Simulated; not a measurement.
Several inputs for Sr₂B₅H₃O₁₁

Cell: a structure deposited in the COD, its atoms then relaxed with PBE in this cell.

Space group C2 (No. 5); a = 10.2342, b = 8.0240, c = 6.3898 Å, β = 127.88°.

| site | Wyckoff | site symmetry | x | y | z |
| --- | --- | --- | --- | --- | --- |
| Sr | 4c | 1 | 0.2032 | 0.0307 | 0.9138 |
| B3 | 4c | 1 | 0.4267 | 0.7479 | 0.7452 |
| B5 | 2b | 2 | 0.5000 | 0.9165 | 0.5000 |
| B6 | 4c | 1 | 0.2666 | 0.0000 | 0.5075 |
| H8 | 2a | 2 | 0.5000 | 0.2573 | 0.0000 |
| H9 | 4c | 1 | 0.4834 | 0.2227 | 0.7127 |
| O11 | 4c | 1 | 0.1443 | 0.1066 | 0.4528 |
| O13 | 4c | 1 | 0.2975 | 0.8702 | 0.6732 |
| O15 | 2a | 2 | 0.5000 | 0.6692 | 0.0000 |
| O16 | 4c | 1 | 0.5680 | 0.2560 | 0.8963 |
| O18 | 4c | 1 | 0.5541 | 0.8239 | 0.7378 |
| O20 | 4c | 1 | 0.3563 | 0.0267 | 0.4164 |

One atom of each set is listed; the run and its k-mesh use a cell of 21 atoms with edges of 6.50, 6.50, 6.39 Å.

Reference run. Level of theory: DFT, PBE, plane waves and PAW, scalar-relativistic, 420 eV cutoff, Γ-centred 4×4×4 k-points, Fermi–Dirac smearing 0.02 eV.

It gives V_zz (10²¹ V/m²) O16 11.75 (η 0.55), H9 4.07 (η 0.05), Sr -3.95 (η 0.32), among others. Each of these runs changes the input as listed (caps on SCF iterations aside):

A. hamiltonian.xc: pbe → revpbe; scf.lower_state_search: not typed → off
B. basis.ecutwfc: not typed → 58.8 Ry

(1) Which of these changes matter for the gradients?

## Answers

(1) 

```
run  O16 V_zz (η)  H9 V_zz (η)   Sr V_zz (η)  largest change of a gradient tensor, all atoms                           note
  A  11.97 (0.55)  4.07 (0.05)  -3.89 (0.33)                                            0.22  converged; another functional
  B  11.74 (0.55)  4.01 (0.05)  -3.96 (0.32)                                            0.06                      converged
```

Run A moves them most, on O16 (V_zz from 11.75 to 11.97); against its own size the tensor moves most on Sr among sites above 0.3 (by 0.09, V_zz from -3.95 to -3.89).

In run A the shift comes from hamiltonian.xc: the other keys steer the path to self-consistency or leave the density as it is.

On the reference run: Without spin–orbit coupling (the program notes it for Sr) the gradients can shift by some per cent, and by up to a factor of two, as the program warns. The entry's hydrogen positions were far off; the other atoms hardly move on relaxation.

Timing: 3 timed runs behind this (inputs of 21 atoms) took 61 s to 6.3 min of wall time each, on one thread of AMD EPYC 7R43 (Zen 3). Launch command: `dft run input.yaml --threads 1 --pin off --max-ram 3072MiB --backend cpu --events-out ev --progress --plain --runs-dir out`. The hosts were shared, so the times are rough. The program was a development build.
